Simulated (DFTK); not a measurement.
A run of DFTK 0.8.2 is set up as follows.

run.jl

```julia
using DFTK
using PseudoPotentialData
using Unitful, UnitfulAtomic
using LinearAlgebra, Printf
include("save.jl")
disable_threading()

# lattice vectors are the columns
lattice = austrip(1u"Å") * [           0.0           2.77           2.77;
                     2.77            0.0           2.77;
                     2.77           2.77            0.0]
symbols   = [:Hg, :F, :F]
positions = [[0.0, 0.0, 0.0],
             [0.75, 0.75, 0.75],
             [0.25, 0.25, 0.25]]
pseudopotentials = PseudoFamily("dojo.nc.sr.pbesol.v0_4_1.standard.upf")
elements = Dict(s => ElementPsp(s, pseudopotentials) for s in unique(symbols))
atoms    = [elements[s] for s in symbols]

build_model(lattice, positions; symmetries=true) =
    model_DFT(lattice, atoms, positions;
              functionals=PBEsol(),
              temperature=austrip(0.05u"eV"),
              smearing=Smearing.FermiDirac(),
              symmetries)
Ecut  = 42.0  # hartree
kgrid = [8, 8, 8]
tol   = 1e-6
to_GPa = ustrip(uconvert(u"GPa", 1u"hartree/bohr^3"))

model = build_model(lattice, positions)
basis = PlaneWaveBasis(model; Ecut, kgrid)
display(basis)
scfres = self_consistent_field(basis;
                               tol,
                               nbandsalg=AdaptiveBands(model; n_bands_converge=22))
display(scfres.energies)
@printf "Fermi level: %.6f eV\n" ustrip(auconvert(u"eV", something(scfres.εF, NaN)))
forces = compute_forces_cart(scfres)
println("Forces (eV/Å)")
for (s, f) in zip(symbols, forces)
    @printf "%-3s %12.6f %12.6f %12.6f\n" s ustrip.(auconvert.(u"eV/Å", f))...
end
stress = compute_stresses_cart(scfres)
println("Stress (GPa)")
display(round.(stress * to_GPa; digits=4))
println("Levels at the first k-point (eV): ", round.(ustrip.(auconvert.(u"eV", scfres.eigenvalues[1][1:scfres.n_bands_converge])); digits=4))
save_scf!(scfres; forces, stress)
```

Potentials or basis: dojo.nc.sr.pbesol.v0_4_1.standard.upf (PBEsol).

Command:

```sh
$ julia --threads=1 run.jl  # save.jl only writes the numbers to a file and isn't shown; printed stress counts tension as positive; times include loading and compiling
```

**Question.** Estimate the pressure.

**Answer.** -0.4 GPa.

**Question.** Estimate the band gap on the k mesh.

**Answer.** 0.80 eV, direct.

Caveat: spin-orbit coupling is left out, which moves the levels of the heavy elements. PBEsol gaps usually lie below the measured ones, often by a third to a half.

Timing: the PBEsol single point behind this (3 atoms in its input) needed 7.9 min of wall time on one thread of AMD EPYC 7571. The host was shared with other jobs.
